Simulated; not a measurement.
Crystal: EuFe2As2.

```
CELL_PARAMETERS angstrom
0.00000 2.77730 6.02950
2.74915 0.00000 6.02950
2.74915 2.77730 0.00000
ATOMIC_POSITIONS crystal
Eu 0.00000 0.00000 0.00000
As 0.63680 0.63680 0.36320
As 0.36320 0.36320 0.63680
Fe 0.25000 0.25000 0.25000
Fe 0.75000 0.75000 0.75000
```

Base run:

| Quantity | Value |
| --- | --- |
| Program | unnamed code |
| Functional | LDA |
| Potentials or basis | all-electron LAPW, scalar-relativistic |
| Cutoff | 309 eV (chosen from the basis error) |
| Basis error allowed | 0.002 eV/atom |
| k mesh | 7 × 7 × 7 |
| Occupations | fermi-dirac, width 0.05 eV |
| Spin | collinear spin, ferromagnetic start |
| Starting moments | [7.0, 0.0, 0.0, 3.0, 3.0] μB |

Its results: pressure -14.3 GPa; net moment 7.99 μB per cell; site moments Eu +6.72; As -0.04; Fe +0.55 μB; largest force 1.435 eV/Å.

The run is repeated on the same cell with these changes: functional from LDA to PBEsol. What comes out?

Pressure -10.8 GPa; net moment 8.32 μB per cell; site moments Eu +6.73; As -0.06; Fe +0.72 μB; largest force 1.041 eV/Å.

PBEsol binds less tightly than LDA, so the same cell stands under more pressure.

Caveats: an open f shell can end in a state above the lowest; only a ferromagnetic start was run, and an antiferromagnetic order may lie lower in energy; forces of over 1 eV/Å show positions far from the minimum, so gaps and moduli don't describe the material at rest.

Wall-clock times with 5 atoms in the input: LDA band structure, 7.3 min; PBEsol band structure, 12 min. They ran on 4 threads of Intel Xeon at 2.5 GHz (Skylake/Cascade Lake). Launch command: `dft run input.yaml --threads 4 --pin off --max-ram 14336MiB --backend cpu --events-out ev --progress --plain --runs-dir out`. This isn't a like-for-like benchmark. The hosts were shared, so the times are rough. The program was a development build.
